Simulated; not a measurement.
# BaTiO3 (P4mm): settings compared

One crystal, BaTiO3, is run at these levels: PBE, revPBE, PBE+D3(BJ); tasks: band structure, single point, equation of state.

Program: an electronic-structure code. These are calculated values, not measurements. Logs are shortened: lines on timing, memory, paths and dates and some standing lists are left out, and cuts for length are marked.

## (1) The structure

It takes space group P4mm (No. 99, tetragonal). The conventional cell has a = 4.000 Å, b = 4.000 Å, c = 4.018 Å, α = 90.00°, β = 90.00°, γ = 90.00°. Ba (site symmetry 4mm) is surrounded by 12 O at 2.79 to 2.88 Å. Ti (site symmetry 4mm) has 6 O at 1.89 to 2.13 Å as nearest neighbours. O (site symmetry 2mm) has 2 Ti at 2.00 Å as nearest neighbours. O (site symmetry 4mm) has 2 Ti at 1.89 to 2.13 Å as nearest neighbours.

## (2) Band structure, PBE, spin-orbit coupling, no magnetisation

Input file input.yaml:

```yaml
crystal:
  lattice:
    - [3.9998, 0.0, 0.0]
    - [0.0, 3.9998, 0.0]
    - [0.0, 0.0, 4.018]
  atoms:
    - { symbol: Ba, position: [0.0, 0.0, 0.0] }
    - { symbol: Ti, position: [0.5, 0.5, 0.49] }
    - { symbol: O, position: [0.0, 0.5, 0.517] }
    - { symbol: O, position: [0.5, 0.0, 0.517] }
    - { symbol: O, position: [0.5, 0.5, 0.019] }
hamiltonian:
  xc: pbe
  pseudopotentials: { kind: paw_fr }
magnetization:
  noncollinear: true
  spin_orbit: true
kpoints:
  mp_grid: { grid: [7, 7, 7] }
  band_path:
    path:
      - [[0.0, 0.0, 0.0], [0.0, 0.5, 0.0], [0.5, 0.5, 0.0], [0.0, 0.0, 0.0], [0.0, 0.0, 0.5], [0.0, 0.5, 0.5], [0.5, 0.5, 0.5], [0.0, 0.0, 0.5]]
      - [[0.0, 0.5, 0.0], [0.0, 0.5, 0.5]]
      - [[0.5, 0.5, 0.0], [0.5, 0.5, 0.5]]
    npoints: 14
scf:
  occupations: { method: fermi_dirac, width: 0.05 }
  n_extra_bands: 12
output:
  forces: true
  stress: true
  eigenvalues: true
  fatbands: true
  write_density: true
  write_potential: true
  elf: true
  volumetric_format: npy
```

Potentials or basis: built-in PAW.

On the command line:

```
$ dft run input.yaml --threads 2 --pin off --max-ram 5120MiB --backend cpu --events-out ev --progress --plain --runs-dir out
```

Log:

```text
Warning: RAYON_NUM_THREADS=2 ignored (pool sized by the plan → 2); use --threads N
scf.n_extra_bands = 12 over 40 filled bands (N_el = 40.0): the run solves 52 bands
Engine: dft, aarch64-unknown-linux-gnu
Pseudopotentials: kind: paw_fr
Pseudopotential: Ba, paw_fr, valence charge 10, recommended cutoff 420 eV (normal), Ba.paw#standard-fr
Pseudopotential: Ti, paw_fr, valence charge 12, recommended cutoff 420 eV (normal), Ti.paw#standard-fr
Pseudopotential: O, paw_fr, valence charge 6, recommended cutoff 420 eV (normal), O.paw#standard-fr
Functional definition: PBE
  parameter kappa = 0.804
  parameter beta = 0.06672455060314922
  exchange = pbe_x(kappa = kappa, mu = beta*pi^2/3)
  correlation = pbe_c(beta = beta)
non-collinear run that drives no moment, with spin-orbit: no starting moment large enough to seed its density (crystal.atoms[].spin), no starting occupations that ask for one, no magnetisation constraint and no magnetic field, so the semilocal B_xc is pinned to zero
Crystal: 5 atoms, lattice volume = 64.282 Å³
Basis set: ecut = 420 eV, 1237 PW (Γ), exchange–correlation on 54×54×54 points (8 copies of the dense FFT grid, shifted against one another)
Bands: 52, of which v1, the nominal top of the filled ones, is band 40 counted from 1 (39 counted from 0)
Symmetry: 8 space group operations + 8 with time reversal
Magnetic group: BNS 99.164 (UNI 824), of the structure as read, at distance tolerance 4.0e-5 Å
k-points: 40 of 343 (time reversal used)
Projection manifold: j_resolved (fully-relativistic pseudo-atomic orbitals)
Non-local potential: Ba, projectors of the file, l = 0: 3, l = 1: 4, l = 2: 4, l = 3: 4
Non-local potential: Ti, projectors of the file, l = 0: 3, l = 1: 4, l = 2: 6, l = 3: 2
Non-local potential: O, projectors of the file, l = 0: 2, l = 1: 4, l = 2: 2
PAW form: soft (Blöchl's): semilocal exchange-correlation on the pseudo side does not see the compensation charge
PAW one-centre angular grid: Ba, 194 points (default); XC on 64 Gauss nodes
PAW one-centre angular grid: Ti, 590 points (default); XC on 96 Gauss nodes
PAW one-centre angular grid: O, 110 points (default); XC on 64 Gauss nodes
Initial density: superposition of atomic densities (chi_scale 0.1, normalization cell, long waves kept (reshape's long-wave potential 0.00 eV rms))
Initial wavefunctions: pseudopotential atomic-orbital guess
Functional: x = pbe(κ = 0.804, μ = 0.2195149727645171), c = pbe(β = 0.06672455060314922)
[... 14 lines left out ...]
NSCF: frozen V_eff on 129 k-points
SCF converged after 10 iterations
Magnetization: |M| = 0.0000 μB,  M = (+0.0000, +0.0000, +0.0000) μB
Absolute magnetization: 0.0000 μB (∫|m|)
  site 0: m = (+0.0000, +0.0000, +0.0000) μB, |m| = 0.0000 μB  (R = 1.15 Å)
  site 1: m = (+0.0000, +0.0000, +0.0000) μB, |m| = 0.0000 μB  (R = 0.78 Å)
  site 2: m = (+0.0000, +0.0000, +0.0000) μB, |m| = 0.0000 μB  (R = 0.83 Å)
  site 3: m = (+0.0000, +0.0000, +0.0000) μB, |m| = 0.0000 μB  (R = 0.83 Å)
  site 4: m = (+0.0000, +0.0000, +0.0000) μB, |m| = 0.0000 μB  (R = 0.78 Å)
Free energy (F): -10164.412316 eV
Harris-Foulkes:  -10164.412316 eV  (|F-HF|=1.95e-9)
Internal energy: -10164.412316 eV  (E = F + TS)
E sigma→0 (E₀):  -10164.412316 eV
Fermi energy:    11.232825 eV
--- Per-component energies (eV) ---
  E_band       = -141.619621
  E_kinetic    = 970.274658
  E_local      = -2102.194637  (includes V_loc(G=0)·N_el)
  E_nonlocal   = 203.516226
  E_hartree    = 821.083866
  E_xc         = -491.527559
  E_vxc        = -546.171690  (∫ρ·V_xc dr)
  E_paw        = -6749.194347  (= ΣΔE_a)
  E_vpaw       = -309.216791  (= ΣTr[D̂ρ^β])
  E_aug_tail   = 0.007415  (compensation charges beyond the density's cutoff)
  E_ewald      = -2816.377938
  E_smearing   = -0.000000  (= −TS)
  E_closure    = 0.000000  (closes the sum)
  Σ components = -10164.412316   (vs F -10164.412316, Δ=0.00e0)
--- Forces (eV/Å), atoms counted from 1 ---
  atom   1  Ba     0.00000000     0.00000000     0.04162054
  atom   2  Ti    -0.00000000     0.00000000    -0.14831754
  atom   3  O     -0.00000000    -0.00000000    -0.10183936
  atom   4  O     -0.00000000     0.00000000    -0.10183936
  atom   5  O      0.00000000     0.00000000     0.31038613
  max |Σ_I F_I| component: 1.04e-5 eV/Å
--- Stress (GPa, compression-positive) ---
        2.134713       0.000000       0.000000
        0.000000       2.134713       0.000000
        0.000000       0.000000       3.015730
  P = ⅓ Tr σ = 2.4284 GPa (24.284 kbar)
--- Band table (eV; the first three rows and the last of 40) ---
  k-point 0: bands = ["-46.2071", "-46.2071", "-22.8822", "-22.8822", "-22.2339", "-22.2339", "-22.2135", "-22.2135", "-14.3456", "-14.3456", "-6.5688", "-6.5688", "-5.9287", "-5.9287", "-5.8709", "-5.8709", "-0.9004", "-0.9004", "1.0061", "1.0061", "1.0069", "1.0069", "7.8625", "7.8625", "8.0802", "8.0802", "8.0892", "8.0892", "9.0525", "9.0525", "9.0643", "9.0643", "9.1483", "9.1483", "9.9573", "9.9573", "10.0865", "10.0865", "10.0953", "10.0953", "12.1363", "12.1363", "12.3367", "12.3367", "12.3605", "12.3605", "14.3304", "14.3304", "14.4266", "14.4266", "15.4098", "15.4098"]
  k-point 1: bands = ["-46.2070", "-46.2070", "-22.8851", "-22.8851", "-22.2401", "-22.2401", "-22.2131", "-22.2131", "-14.3238", "-14.3238", "-6.5740", "-6.5740", "-5.9215", "-5.9215", "-5.8650", "-5.8650", "-0.8580", "-0.8580", "1.0402", "1.0402", "1.0729", "1.0729", "7.6349", "7.6349", "7.9183", "7.9183", "8.0226", "8.0226", "8.8449", "8.8449", "8.8696", "8.8696", "8.9878", "8.9878", "9.5979", "9.5979", "9.9307", "9.9307", "10.0010", "10.0010", "12.1600", "12.1600", "12.6700", "12.6700", "12.6930", "12.6930", "14.3296", "14.3296", "14.9227", "14.9227", "15.7655", "15.7655"]
  k-point 2: bands = ["-46.2066", "-46.2066", "-22.8918", "-22.8918", "-22.2538", "-22.2538", "-22.2122", "-22.2122", "-14.2739", "-14.2739", "-6.6551", "-6.6551", "-5.8516", "-5.8516", "-5.8221", "-5.8221", "-0.7667", "-0.7667", "1.1197", "1.1197", "1.2245", "1.2245", "6.9269", "6.9269", "7.7405", "7.7405", "7.8120", "7.8120", "8.5108", "8.5108", "8.5868", "8.5868", "8.6681", "8.6681", "8.9028", "8.9028", "9.7539", "9.7539", "9.8100", "9.8100", "12.2135", "12.2135", "13.3288", "13.3288", "13.3525", "13.3525", "14.3297", "14.3297", "15.7571", "15.7571", "16.5835", "16.5835"]
  k-point 39: bands = ["-46.2047", "-46.2047", "-22.9219", "-22.9214", "-22.2784", "-22.2778", "-22.2591", "-22.2591", "-14.0898", "-14.0897", "-5.7983", "-5.7967", "-5.7019", "-5.6978", "-5.6623", "-5.6622", "-1.3835", "-1.3564", "0.2850", "0.2871", "0.3530", "0.3844", "5.9644", "5.9647", "6.5788", "6.5798", "6.6040", "6.6041", "7.5511", "7.5721", "7.9415", "7.9696", "8.0708", "8.0727", "10.0825", "10.0841", "10.1138", "10.1151", "10.2056", "10.2073", "14.4034", "14.4080", "14.4145", "14.4199", "14.4231", "14.4332", "17.0585", "17.0866", "17.2923", "17.3011", "17.4225", "17.4566"]
```

bands.tsv:

```text
[... 118 lines left out ...]
```

Wall time 89 s (2 threads of Arm Neoverse V1, shared host); peak memory 0.81 GiB.

What came out:

```yaml
Free_energy: -10164.4123 eV
Pressure: 2.4 GPa
Largest_force: 0.310 eV/Å
Band_gap_on_the_k_mesh: 1.93 eV, indirect (least direct gap 2.04 eV)
Band_gap_along_the_path: 1.84 eV, indirect (least direct gap 2.04 eV)
```

Forces in eV/Å, atoms in the order of the input:
```
Ba   0.000  0.000  0.042
Ti   0.000  0.000 -0.148
O    0.000  0.000 -0.102
O    0.000  0.000 -0.102
O    0.000  0.000  0.310
```

Levels at the corners of the path, in eV from the valence-band top:
| point | band 38 | band 39 | band 40 | band 41 | band 42 | band 43 |
| --- | --- | --- | --- | --- | --- | --- |
| Γ | -0.21 | -0.21 | -0.21 | 1.84 | 1.84 | 2.04 |
| X | -0.91 | -0.80 | -0.80 | 2.16 | 2.16 | 3.53 |
| M | -0.86 | -0.05 | -0.05 | 3.58 | 3.58 | 3.60 |
| Γ | -0.21 | -0.21 | -0.21 | 1.84 | 1.84 | 2.04 |
| Z | -0.68 | -0.65 | -0.65 | 1.96 | 1.96 | 3.58 |
| R | -0.79 | -0.13 | -0.13 | 3.56 | 3.56 | 3.61 |
| A | -0.08 | 0.00 | 0.00 | 4.20 | 4.20 | 4.20 |
| Z | -0.68 | -0.65 | -0.65 | 1.96 | 1.96 | 3.58 |
| X | -0.91 | -0.80 | -0.80 | 2.16 | 2.16 | 3.53 |
| R | -0.79 | -0.13 | -0.13 | 3.56 | 3.56 | 3.61 |
| M | -0.86 | -0.05 | -0.05 | 3.58 | 3.58 | 3.60 |
| A | -0.08 | 0.00 | 0.00 | 4.20 | 4.20 | 4.20 |

Caveat: the k mesh misses the band edges, so the gap on the mesh is wider than the one along the path; the pressure holds a Pulay correction of +0.5 GPa for the finite cutoff. Expect the measured gap to be larger: semilocal functionals such as PBE lack the derivative discontinuity.

## (3) Band structure, revPBE

Edit input.yaml of step 2 so:

```diff
@@ -12,7 +12,4 @@
 hamiltonian:
-  xc: pbe
-  pseudopotentials: { kind: paw_fr }
-magnetization:
-  noncollinear: true
-  spin_orbit: true
+  xc: revpbe
+  pseudopotentials: { kind: paw }
 kpoints:
@@ -32,3 +29,3 @@
   eigenvalues: true
-  fatbands: true
+  fatbands: false
   write_density: true
```

Potentials or basis: built-in PAW.

On the command line:

```
$ dft run input.yaml --threads 2 --pin off --max-ram 5120MiB --backend cpu --events-out ev --progress --plain --runs-dir out
```

Wall time 15 s (2 threads of Arm Neoverse V1, shared host); peak memory 0.43 GiB.

The run converged. Its results:

| Item | Value |
| --- | --- |
| Free energy | -10173.0851 eV |
| Pressure | 5.5 GPa |
| Largest force | 0.297 eV/Å |
| Band gap on the k mesh | 1.96 eV, indirect (least direct gap 2.11 eV) |
| Band gap along the path | 1.86 eV, indirect (least direct gap 2.11 eV) |

Forces on the atoms (eV/Å):
```
Ba   0.000  0.000  0.050
Ti   0.000  0.000 -0.146
O    0.000  0.000 -0.101
O    0.000  0.000 -0.101
O    0.000  0.000  0.297
```

Stress tensor (GPa, compression positive):
```
5.26 0.00 0.00
0.00 5.26 0.00
0.00 0.00 6.13
```

Levels at the corners of the path, in eV from the valence-band top:
```tsv
point	band 18	band 19	band 20	band 21	band 22	band 23
Γ	-0.27	-0.25	-0.25	1.86	2.07	2.07
X	-1.69	-0.90	-0.80	2.18	3.54	3.58
M	-0.94	-0.94	-0.05	3.60	3.60	4.00
Γ	-0.27	-0.25	-0.25	1.86	2.07	2.07
Z	-1.87	-0.66	-0.66	1.99	3.60	3.60
R	-0.87	-0.85	-0.13	3.57	3.62	3.99
A	-0.08	-0.08	0.00	4.21	4.21	4.22
Z	-1.87	-0.66	-0.66	1.99	3.60	3.60
X	-1.69	-0.90	-0.80	2.18	3.54	3.58
R	-0.87	-0.85	-0.13	3.57	3.62	3.99
M	-0.94	-0.94	-0.05	3.60	3.60	4.00
A	-0.08	-0.08	0.00	4.21	4.21	4.22
```

Caveat: the k mesh misses the band edges, so the gap on the mesh is wider than the one along the path; the pressure holds a Pulay correction of +0.5 GPa for the finite cutoff; spin-orbit coupling is left out, which moves the levels of the heavy elements; the PAW data sets come from PBE, with cores solved anew for the run's functional, which leaves a small shift of forces and pressure.

[end of part 1 of 2]
